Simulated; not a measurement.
# YAs: pressure against volume scale

Periodic Kohn-Sham DFT of a crystal at fixed atoms, scaled to volume_scale times the given cell; pressure positive in compression, energy less spherical unpolarised free atoms, largest_vzz the field gradient of largest size among the nuclei. The results are calculated, by an electronic-structure code.

The cell before it is scaled or strained (space group Fm-3m, No. 225):
```
CELL_PARAMETERS angstrom
0.00000 2.89300 2.89300
2.89300 0.00000 2.89300
2.89300 2.89300 0.00000
ATOMIC_POSITIONS crystal
Y 0.00000 0.00000 0.00000
As 0.50000 0.50000 0.50000
```

Settings of every row: method frozen-core PAW; functional PBE; relativity scalar; k mesh 10x10x10; filling fermi-dirac; smearing width 0.05 eV; wave cutoff 420 eV; paw set soft_2.

Atom start moment: 0 on all atoms.

```
row  volume scale  V (Å³/atom)  pressure (GPa)
  1        0.9405       22.772           7.315
  2          0.97       23.486           4.284
  3             1       24.213               ?
  4          1.03       24.939          -0.682
  5          1.06       25.666          -2.677
```

Question: what pressure should row 3 give?

Worked fit of pressure. Take u = (V_r/V)^(2/3) − 1 with V_r = 24.212 Å³ an atom, which is twice the finite (Eulerian) strain; such expansions in the strain, on which the Birch-Murnaghan equation of state is built, carry the rest volume and the bulk modulus. The shown rows have u = 0.04172, 0.0205, -0.01953, -0.03813. Least squares give pressure = 1.6214 + 124.006 × u + 297.54 × u² GPa; a straight line predicts inner rows, each left out in turn, worse (root mean square 0.27 against 0.012 GPa). The rows lie off it by 0.002, -0.005, 0.005, -0.003 (root mean square 0.004 GPa). The pressure vanishes at u = -0.0135, or V = 24.71 Å³ an atom, and there the bulk modulus at fixed shape and fractions is B = −V dP/dV = (2/3)(1 + u) dP/du = 76.3 GPa. The withheld row has u = -3e-05, so the fit gives 1.6214 + 124.006 × (-3e-05) + 297.54 × (-3e-05)² = 1.618 GPa.

The calculation gave 1.622 GPa. The fit lies 0.004 GPa (0.04 % of the column's range) below it; its largest miss of a shown row is 0.005 GPa.

Run times: 5 timed runs behind this (inputs of 2 atoms) needed 3 to 11 s of wall time each (median 3.6 s), on one thread (processor not recorded). The program was a development build.
